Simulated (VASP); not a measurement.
Input of a VASP 6.6.1 run:

The input INCAR:

```
  PREC = Accurate
  ENCUT = 450
  EDIFF = 1E-7
  ISMEAR = 0
  SIGMA = 0.02
  LREAL = F
  LASPH = T
  NELM = 100
  ALGO = Normal
  ISIF = 2
  LWAVE = F
  LCHARG = F
  GGA = PE
  NBANDS = 22
```

Contents of KPOINTS:

```
regular mesh
0
Gamma
  4 4 4
```

POSCAR

```
SnSb
1.0
    2.1534146819      1.2432745463      3.5737473948
   -2.1534146819      1.2432745463      3.5737473948
    0.0000000000     -2.4865490925      3.5737473948
Sb Sn
1 1
Direct
    0.5000000000      0.5000000000      0.5000000000
    0.0000000000      0.0000000000      0.0000000000
```

Potentials or basis: VASP PAW PBE potentials, release 64 (Sb_d_GW, Sn_d_GW).

The run is started by

```bash
$ cat potpaw_PBE.64/Sb_d_GW/POTCAR potpaw_PBE.64/Sn_d_GW/POTCAR > POTCAR
$ mpirun -np 1 vasp_std > vasp.out
```

**Question.** Predict the band gap on the k mesh.

**Answer.** None (metal or under the smearing width).

**Question.** What does it give for the pressure?

**Answer.** 1.2 GPa.

Caveat: the k mesh is coarse (spacing up to 0.45 Å⁻¹), so the values aren't converged. Spin-orbit coupling is left out, which matters for the levels of Sb.

Cost: the PBE single point behind this (2 atoms in its input) took 20 s (wall time) on one MPI rank of Intel Xeon 6975P-C (Granite Rapids). The host was shared with other jobs, which can slow a run.
